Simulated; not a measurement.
Input of a run:

The input input.yaml:

```yaml
crystal:
  lattice:
    - [0.0, 2.179, 2.179]
    - [2.179, 0.0, 2.179]
    - [2.179, 2.179, 0.0]
  atoms:
    - { symbol: Si, position: [0.0, 0.0, 0.0] }
    - { symbol: C, position: [0.75, 0.75, 0.75] }
hamiltonian:
  xc: revpbe
  pseudopotentials: { kind: paw }
kpoints:
  mp_grid: { grid: [10, 10, 10] }
scf:
  occupations: { method: fermi_dirac, width: 0.05 }
output:
  forces: true
  stress: true
  eigenvalues: true
relax:
  f_tol: 0.01
  max_steps: 40
  cell: { stress_tol: 0.05 }
```

Potentials or basis: built-in PAW.

The run is started by

```bash
$ dft run input.yaml --threads 2 --pin off --max-ram 5632MiB --backend cpu --events-out ev --progress --plain --runs-dir out
```

Predict the relaxed cell.

a = 3.109 Å, b = 3.109 Å, c = 3.109 Å, α = 60.00°, β = 60.00°, γ = 60.00°.

What does it give for the space group after relaxing (to 0.05 Å)?

F-43m (No. 216).

Estimate the band gap on the k mesh.

1.39 eV, indirect (least direct gap 4.53 eV).

Final structure:
```xyz
2
Lattice="0.0000 2.1981 2.1981 2.1981 0.0000 2.1981 2.1981 2.1981 0.0000" Properties=species:S:1:pos:R:3 pbc="T T T"
Si    0.0000    0.0000    0.0000
C     3.2972    3.2972    3.2972
```

Caveat: the plane-wave basis is chosen anew once the cell has moved, so the energies of steps on either side of that aren't comparable.

Time and hardware: the revPBE cell relaxation behind this (2 atoms in its input) needed 5.5 s (wall time) on 2 threads of Arm Neoverse V1, with a peak memory of 0.28 GiB. The host was shared, and the program was a development build.
